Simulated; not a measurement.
# Mo3Se4: a ladder of calculations

Cell of run 1: a structure deposited in the COD whose atoms were relaxed with PBE, the cell held.

```cif
data_Mo3Se4
_symmetry_space_group_name_H-M 'R-3:H'
_symmetry_Int_Tables_number 148
_cell_length_a 9.5450
_cell_length_b 9.5450
_cell_length_c 11.2100
_cell_angle_alpha 90.000
_cell_angle_beta 90.000
_cell_angle_gamma 120.000
loop_
_atom_site_label
_atom_site_type_symbol
_atom_site_symmetry_multiplicity
_atom_site_Wyckoff_symbol
_atom_site_fract_x
_atom_site_fract_y
_atom_site_fract_z
Mo Mo 18 f 0.8288 0.8484 0.3944
Se7 Se 18 f 0.9615 0.6705 0.4181
Se13 Se 6 c 0.0000 0.0000 0.2138
```

One atom of each set is listed; the run and its k-mesh use a cell of 14 atoms with edges of 6.66, 6.66, 6.66 Å.

All runs are DFT with the program (plane waves and PAW, scalar-relativistic unless spin–orbit coupling is named, Γ-centred meshes, Fermi–Dirac smearing where given) in this cell.

Run 1: PBE, atoms relaxed; 420 eV, 6×6×6 k-points, smearing 0.05 eV.
Run 2: r2SCAN, at the relaxed atoms; 500 eV, 6×6×6 k-points, smearing 0.05 eV.
Run 3: PBE with spin–orbit coupling, at the relaxed atoms; 420 eV, 6×6×6 k-points, smearing 0.05 eV.
Run 4: LDA, at the relaxed atoms; 420 eV, 6×6×6 k-points, smearing 0.05 eV.
Run 5: PBEsol, at the relaxed atoms; 420 eV, 6×6×6 k-points, smearing 0.05 eV.

```json
{"run": "1", "Mo V_zz (η)": "3.54 (0.66)", "Se7 V_zz (η)": "-8.81 (0.74)", "Se13 V_zz (η)": "-3.37 (0.00)"}
{"run": "2", "Mo V_zz (η)": "?", "Se7 V_zz (η)": "?", "Se13 V_zz (η)": "?"}
{"run": "3", "Mo V_zz (η)": "3.53 (0.65)", "Se7 V_zz (η)": "-8.76 (0.73)", "Se13 V_zz (η)": "-3.23 (0.00)"}
{"run": "4", "Mo V_zz (η)": "3.65 (0.70)", "Se7 V_zz (η)": "-8.52 (0.75)", "Se13 V_zz (η)": "-3.31 (0.00)"}
{"run": "5", "Mo V_zz (η)": "3.57 (0.67)", "Se7 V_zz (η)": "-8.54 (0.74)", "Se13 V_zz (η)": "-3.53 (0.00)"}
```

V_zz in 10²¹ V/m².

Question: Estimate the row of run 2.

Answer: Mo: 3.58 (0.66); Se7: -9.22 (0.73); Se13: -3.57 (0.00). It lies nearest to run 1, from whose tensors on these sites it differs by 0.44 at most (largest principal value of the difference, on Se7). Taken one at a time, the functional (between the two that differ most) moves the tensors on these sites by up to 0.77 (largest principal value of the change, on Se7), spin–orbit coupling by 0.14 (Se13).

In runs 1, 2, 3, 4, 5 there is no gap above 0.1 eV, so the gradients can move by 10 % or more with the k-mesh. In runs 2, 4, 5 the atoms aren't at the calculated equilibrium (largest force 0.36, 0.55, 0.34 eV/Å). The cell isn't the equilibrium one in run 4 (calculated pressure -5 GPa), and the entry's cell may itself be off.

Timing: 5 timed runs behind this (inputs of 14 atoms) needed 28 s to 5.6 min of wall time each (median 63 s), on 4 threads of Intel Xeon Platinum 8259CL (Skylake/Cascade Lake). Launch command: `dft run input.yaml --threads 4 --pin off --max-ram 8192MiB --backend cpu --events-out ev --progress --plain --runs-dir out`. The hosts were shared, so the times are rough. The program was a development build.
